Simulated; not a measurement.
A crystal relaxed with r2SCAN+rVV10 in a plane-wave code has space group Cmc2_1 (No. 36) and a = 4.409 Å, b = 6.858 Å, c = 12.515 Å.

```
atom  site       x       y       z
  Xx    4a  0.5000  0.3381  0.5040
  Br    4a  0.5000  0.6119  0.6356
  Br    4a  0.5000  0.9359  0.8724
```

With r2SCAN the valence top lies at Γ–Y (0.68 of the way from Γ) and the conduction bottom at Γ, 2.62 eV higher; the smallest vertical gap, at Γ, is 2.66 eV. With HSE06 the valence top lies at Γ–Y (0.68 of the way from Γ) and the conduction bottom at Γ, 3.31 eV higher; the smallest vertical gap, at Γ, is 3.33 eV. Meshes: r2SCAN 8×8×2, HSE06 4×4×2. r2SCAN's ε∞ is 3.7, 4.6 and 3.9 along x, y and z.

Question: Which element is Xx?
A. Zn
B. Mg
C. Hg
D. Cd

Answer: C. Xx is Hg: HgBr2 (started from an entry of an open crystallographic database). Around Hg lie 2 Br at 2.50 Å; around Br lie 1 Hg at 2.50 Å.

No spin polarisation and no zero-point or thermal motion.

Spin-orbit coupling is left out; in compounds of Pb, Bi, Tl or Hg it can lower a gap by up to about 1 eV, split its edges or invert the bands.

Where an edge lies off the special points, it is a point of the mesh or the k point where a search put PBE's edge or least direct gap, reused for the other functionals, whose own edges may lie a little apart.

The meshes of the hybrids are coarse, so their gaps aren't converged to the digits shown.

Timing: 8 timed runs behind this (inputs of 6 atoms) took 12 s to 3.5 min of wall time each (median 41 s), on 2 threads of AMD EPYC 7R13 (Zen 3), plus one NVIDIA H100 GPU for 2 of the runs. Among them: PBE band structure, 20 s on 2 threads; r2SCAN+rVV10 relaxation, 2.5 min on 2 threads. The times give a sense of scale, and aren't a controlled comparison. The hosts were shared with other jobs. The program was a development build.
